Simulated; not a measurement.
# AgI: equation of state

The task here is to estimate one member of a computed series from the others.

Program: an electronic-structure code. Level of theory: DFT PBE, scalar-relativistic. These are calculated values, not measurements.

### The starting structure

It takes space group P6_3mc (No. 186, hexagonal). Conventional cell: a = 4.580 Å, b = 4.580 Å, c = 7.510 Å, α = 90.00°, β = 90.00°, γ = 120.00°. Ag (site symmetry 3m) is surrounded by 4 I at 2.81 to 2.82 Å. I (site symmetry 3m) has 4 Ag at 2.81 to 2.82 Å as nearest neighbours.

As a file:

```cif
data_structure
_symmetry_space_group_name_H-M 'P 1'
_symmetry_Int_Tables_number 1
_cell_length_a 4.5800
_cell_length_b 4.5800
_cell_length_c 7.5100
_cell_angle_alpha 90.000
_cell_angle_beta 90.000
_cell_angle_gamma 120.000
_cell_volume 136.43
loop_
_atom_site_label
_atom_site_type_symbol
_atom_site_fract_x
_atom_site_fract_y
_atom_site_fract_z
_atom_site_occupancy
Ag1 Ag 0.33333 0.66667 0.00000 1
Ag2 Ag 0.66667 0.33333 0.50000 1
I1 I 0.33333 0.66667 0.37500 1
I2 I 0.66667 0.33333 0.87500 1
```

Atoms are numbered in the order of the input: Ag1, Ag2, I3, I4.

The first run:

Contents of input.yaml:

```yaml
crystal:
  lattice:
    - [4.5181020796, 0.0, 0.0]
    - [-2.2590510398, 3.9127911778, 0.0]
    - [0.0, 0.0, 7.4085010713]
  atoms:
    - { symbol: Ag, position: [0.3333333333, 0.6666666667, 0.0] }
    - { symbol: Ag, position: [0.6666666667, 0.3333333333, 0.5] }
    - { symbol: I, position: [0.3333333333, 0.6666666667, 0.375] }
    - { symbol: I, position: [0.6666666667, 0.3333333333, 0.875] }
kpoints:
  mp_grid: { grid: [8, 8, 4] }
  band_path:
    path:
      - [0.0, 0.0, 0.0]
      - [0.5, 0.0, 0.0]
      - [0.3333333333, 0.3333333333, 0.0]
      - [0.0, 0.0, 0.0]
      - [0.0, 0.0, 0.5]
      - [0.5, 0.0, 0.5]
      - [0.3333333333, 0.3333333333, 0.5]
      - [0.0, 0.0, 0.5]
      - [0.5, 0.0, 0.5]
    npoints: 5
scf:
  occupations: { method: fermi_dirac, width: 0.01 }
hamiltonian:
  xc: pbe
  pseudopotentials: { kind: all_electron, lapw: { basis_error: 0.0005 } }
output:
  forces: true
  stress: true
  eigenvalues: true
```

Launch:

```bash
$ dft run input.yaml --threads 1 --pin off --max-ram 4096MiB --backend cpu --events-out ev --progress --plain --runs-dir out
```

Steps of the session up to this table: Volume × 0.96, LAPW; Volume × 0.96, PAW; Volume × 0.96, crystal datasets; Volume × 0.99, LAPW; Volume × 0.99, PAW; Volume × 0.99, crystal datasets; Volume × 1.02, LAPW; Volume × 1.02, PAW; Volume × 1.02, crystal datasets; Volume × 1.06, LAPW; Volume × 1.06, PAW; Volume × 1.06, crystal datasets.

One table of the session follows, with a row left open; its other results are not shown here.

It belongs to the step «The equation of state». 

| method | volume (Å³/atom) | pressure (GPa) | largest force (eV/Å) |
| --- | --- | --- | --- |
| LAPW | 32.743 | 3.67 | 0.028 |
| LAPW | 33.766 | 2.40 | 0.022 |
| LAPW | 34.789 | 1.35 | 0.017 |
| LAPW | 36.153 | 0.20 | 0.011 |
| PAW | 32.743 | 3.66 | 0.028 |
| PAW | 33.766 | ? | ? |
| PAW | 34.789 | 1.34 | 0.017 |
| PAW | 36.153 | 0.19 | 0.011 |
| crystal datasets | 32.743 | 3.67 | 0.028 |
| crystal datasets | 33.766 | 2.40 | 0.022 |
| crystal datasets | 34.789 | 1.35 | 0.017 |
| crystal datasets | 36.153 | 0.20 | 0.011 |

Q: Estimate the row for PAW, 33.766 from the others.

The run gave: pressure (GPa): 2.39; largest force (eV/Å): 0.022. In the column «pressure (GPa)» it lies between crystal datasets, 34.789 (1.35) and LAPW, 33.766 (2.40).

Caveats from the session: Warnings in the runs' records: gradients without spin orbit, crystal datasets made.

Timing: 12 timed runs behind this (inputs of 4 atoms) took 7.2 to 77 s of wall time each (median 11 s), on one thread of Intel Xeon 6975P-C (Granite Rapids). The hosts were shared with other jobs. The program was a development build.
